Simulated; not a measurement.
Method: DFT PBE, scalar-relativistic, plane waves, PAW. Settings: cutoff 420 eV, Γ-centred meshes spaced at most about 0.3 Å⁻¹, and about 0.25 Å⁻¹ or finer for metals (2π included), Gaussian smearing. No spin polarisation.

All energies are static (0 K, no zero-point motion).

Task: Order these relaxed structures of YC2 by energy, lowest first, with the energy over the lowest of them.
1.

```
CELL_PARAMETERS angstrom
-1.83844 1.83844 3.09703
1.83844 -1.83844 3.09703
1.83844 1.83844 -3.09703
ATOMIC_POSITIONS crystal
Y 0.00000 0.00000 0.00000
C 0.39504 0.39504 0.00000
C 0.60496 0.60496 0.00000
```

2.

```
CELL_PARAMETERS angstrom
2.82110 0.00000 0.00000
-1.41055 2.44314 0.00000
0.00000 0.00000 9.25802
ATOMIC_POSITIONS crystal
Y 0.33333 0.66667 0.25000
Y 0.66667 0.33333 0.75000
C 0.33333 0.66667 0.52239
C 0.66667 0.33333 0.02239
C 0.33333 0.66667 0.97761
C 0.66667 0.33333 0.47761
```

Result: 1 (0 meV/atom), 2 (961 meV/atom). Forms: cell 1 CaC2 type, I4/mmm; cell 2 P6_3/mmc. Counting C atoms around Y (those within 1.25 times the shortest such distance or 1.15 times the sum of covalent radii, 1.27 where that leaves under three; a plus sign parts nearer from farther groups): cell 1 has Y 2+8; cell 2 has Y 8. Cell 1 holds C–C pairs (shortest 1.30 Å); cell 2 holds C–C nets (shortest 1.68 Å). Origin: cell 1, reached from a cell as deposited in COD, among other starts; cell 2, invented.

Cells relaxed within their symmetry can be saddle points. Some structure types and database cells were kept out of the candidates from the start, so a known form may be missing.
